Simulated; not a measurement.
AlAs:

```
As Al
1.0
     0.00000    2.83040    2.83040
     2.83040    0.00000    2.83040
     2.83040    2.83040    0.00000
As Al
1 1
Direct
  0.75000 0.75000 0.75000
  0.00000 0.00000 0.00000
```

Base run:

- Program: an electronic-structure code
- Functional: PBEsol
- Potentials or basis: all-electron PAW datasets made for the crystal
- Cutoff: 180 eV (chosen from the basis error)
- k mesh: 8 × 8 × 8
- Occupations: fermi-dirac, width 0.05 eV
- Spin: no spin polarisation

Its results: band gap on the k mesh 1.33 eV, indirect (least direct gap 1.96 eV); pressure 0.5 GPa.

**Question.** The run is repeated on the same cell with these changes: potentials or basis from all-electron PAW datasets made for the crystal to all-electron LAPW, non-relativistic; cutoff from 180 eV (chosen from the basis error) to 257 eV (chosen from the basis error). What comes out?

**Answer.** Band gap on the k mesh 1.37 eV, indirect (least direct gap 2.38 eV); pressure 1.0 GPa.

Caveats: relativity is left out, which matters for the heavier elements (some runs).

The runs don't all hold the same shells in valence.

Of two timed runs behind this (PBEsol band structure; inputs of 2 atoms), the shorter took 9.1 s of wall time and the longer 13 s, on one thread of Arm Neoverse V1. The hosts were shared, and the program was a development build.
